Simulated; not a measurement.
Theory: DFT PBE, scalar-relativistic, plane waves, PAW. Cutoff 420 eV, Γ-centred meshes of about 0.25 Å⁻¹ or finer for metals and 0.3 Å⁻¹ for insulators (2π included), Gaussian smearing. Collinear spin where magnetic atoms keep a moment.

These are static total energies at zero pressure.

Two forms of MnHg were relaxed alike.

A. (ferromagnetic moments up to 3.9 μB)

```cif
data_structure
_symmetry_space_group_name_H-M 'P4/mmm'
_symmetry_Int_Tables_number 123
_cell_length_a 3.3020
_cell_length_b 3.3020
_cell_length_c 3.3619
_cell_angle_alpha 90.000
_cell_angle_beta 90.000
_cell_angle_gamma 90.000
_cell_volume 36.66
loop_
_atom_site_label
_atom_site_type_symbol
_atom_site_symmetry_multiplicity
_atom_site_Wyckoff_symbol
_atom_site_fract_x
_atom_site_fract_y
_atom_site_fract_z
_atom_site_occupancy
Mn1 Mn 1 d 0.50000 0.50000 0.50000 1
Hg1 Hg 1 a 0.00000 0.00000 0.00000 1
```

B. (ferromagnetic moments up to 3.9 μB)

```cif
data_structure
_symmetry_space_group_name_H-M 'P-6m2'
_symmetry_Int_Tables_number 187
_cell_length_a 3.1473
_cell_length_b 3.1473
_cell_length_c 4.4506
_cell_angle_alpha 90.000
_cell_angle_beta 90.000
_cell_angle_gamma 120.000
_cell_volume 38.18
loop_
_atom_site_label
_atom_site_type_symbol
_atom_site_symmetry_multiplicity
_atom_site_Wyckoff_symbol
_atom_site_fract_x
_atom_site_fract_y
_atom_site_fract_z
_atom_site_occupancy
Mn1 Mn 1 f 0.66667 0.33333 0.50000 1
Hg1 Hg 1 c 0.33333 0.66667 0.00000 1
```

Question: Which is lower in energy, and by how much?

Answer: A is lower, by 77 meV/atom. A has the tetragonally distorted caesium chloride type, space group P4/mmm (No. 123), 18.3 Å³/atom and no gap on its mesh; B has Mn and Hg ordered on hcp sites, space group P-6m2 (No. 187), 19.1 Å³/atom and no gap. Counting all near atoms (those within 1.25 times the shortest distance at each site; a plus sign parts nearer from farther groups), A has Mn 8+6, Hg 8+6 and B has Mn 12, Hg 12. The denser one is the lower, and pressure would at first widen the difference. In A, Mn is surrounded by 8 Hg at 2.88 Å and 6 Mn at 3.30–3.36 Å; around Hg lie 8 Mn at 2.88 Å and 6 Hg at 3.30–3.36 Å. In B, around Mn lie 6 Hg at 2.87 Å and 6 Mn at 3.15 Å; Hg is surrounded by 6 Mn at 2.87 Å and 6 Hg at 3.15 Å. Both come from trial cells of a structure search. A has the structure into which a cell as deposited in COD relaxes.

Spin–orbit coupling, which can matter for Hg, is left out. The magnetic state reached may not be the lowest. Cells relaxed within their symmetry can be saddle points. Some candidate types were left out of the draw beforehand, so a known form may be missing.

Run times: 4 of the runs behind this (PBE cell relaxation; inputs of 2 atoms) needed 50 s to 5 min of wall time each, on one thread of Arm Neoverse V2. Launch command: `dft run input.yaml --threads 1 --pin off --max-ram 2560MiB --backend cpu --events-out ev --progress --plain --runs-dir out`. The hosts were shared with other jobs. The program was a development build.
